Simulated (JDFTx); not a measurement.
Crystal: SrC2.

```
Sr C
1.0
    -2.05715    2.05715    3.38300
     2.05715   -2.05715    3.38300
     2.05715    2.05715   -3.38300
Sr C
1 2
Cartesian
  0.0000 0.0000 0.0000
  0.0000 0.0000 3.9784
  0.0000 0.0000 2.7876
```

* Program: JDFTx 1.7.0 (patched build)
* Task: single point
* Functional: PBEsol
* Potentials or basis: PseudoDojo-SR-PBEsol-0.4.1-standard with smoothed tails
* Cutoff: 1116 eV
* Density cutoff: 8925 eV
* k mesh: 9 × 9 × 9
* Occupations: fermi-dirac, width 0.05 eV
* Spin: no spin polarisation

On this cell: pressure 5.2 GPa; largest force 6.852 eV/Å; band gap on the k mesh 1.84 eV, indirect (least direct gap 2.61 eV).

The same run follows on a disturbed copy (atoms moved at random, drawn with an rms of 0.05 Å):

```xyz
3
Lattice="-2.0572 2.0572 3.3830 2.0572 -2.0572 3.3830 2.0572 2.0572 -3.3830" Properties=species:S:1:pos:R:3 pbc="T T T"
Sr   -0.0215    0.0150   -0.0216
C     0.0226    0.0450    3.9860
C     0.0310    0.0454    2.8114
```

Problem. What changes?

Solution. The energy moves by +43.9 meV/atom; pressure 7.1 GPa; largest force 8.852 eV/Å; band gap on the k mesh 1.90 eV, indirect (least direct gap 2.66 eV).

Forces on the atoms (eV/Å):
```
Sr   0.101  0.064  0.120
C   -0.102 -0.034  8.732
C    0.001 -0.030 -8.852
```

Stress tensor (GPa, compression positive):
```
-2.26  0.07 -0.29
 0.07 -2.25 -0.03
-0.29 -0.03 25.90
```

Caveats: the empty levels aren't tightly converged; an odd mesh through Γ misses points on the zone boundary, where band edges often lie; forces of over 1 eV/Å show positions far from the minimum, so gaps and moduli don't describe the material at rest (some runs).

Time and hardware: of two timed runs behind this (PBEsol single point; inputs of 3 atoms), the shorter took 7.6 min of wall time and the longer 40 min, on one thread of Arm Neoverse V1. Launch command: `jdftx -c 1 -i SrC2.in -o SrC2.out`. The hosts were shared, so the times are rough.
